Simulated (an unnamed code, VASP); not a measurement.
# AlAu in VASP and in the unnamed code

```
Au Al
1.0
     3.20230    0.00000    0.00000
     0.00000    3.20230    0.00000
     0.00000    0.00000    3.20230
Au Al
1 1
Direct
  0.50000 0.50000 0.50000
  0.00000 0.00000 0.00000
```

Change from the starting cell: volume scaled by 0.98.

Alike in both runs: task single point; functional PBEsol; k mesh 8 × 8 × 8; occupations fermi-dirac, width 0.05 eV; no spin polarisation.

|  | VASP | unnamed code |
| --- | --- | --- |
| version | VASP 6.6.1 | unnamed code |
| potentials or method | VASP PAW PBE potentials, release 64 (Au, Al), cutoff 520 eV | all-electron LAPW, scalar-relativistic |

|  | VASP | unnamed code | unnamed code less VASP |
| --- | --- | --- | --- |
| gap on the k mesh at the Fermi level (eV) | none | none | - |
| pressure (GPa) | -3.2 | -3.0 | +0.20 |

A gap of «none» marks a metal or a gap that the smearing closes. The unnamed code ran all-electron here, so the differences hold the error of VASP's frozen core and of both bases.

Caveats: the PAW data sets were made with another functional, which shifts forces and pressure a little (VASP). Spin-orbit coupling is left out, which matters for the levels of Au.

Cost of the runs:

- unnamed code: 12 s of wall time on 1 thread of an Arm Neoverse V1, started by `dft run input.yaml --threads 1 --pin off --max-ram 3072MiB --backend cpu --events-out ev --progress --plain --runs-dir out`.

Each time is that of a single run on a shared host, so it is rough. A run may also have computed things that aren't shown. The unnamed code was a development build.
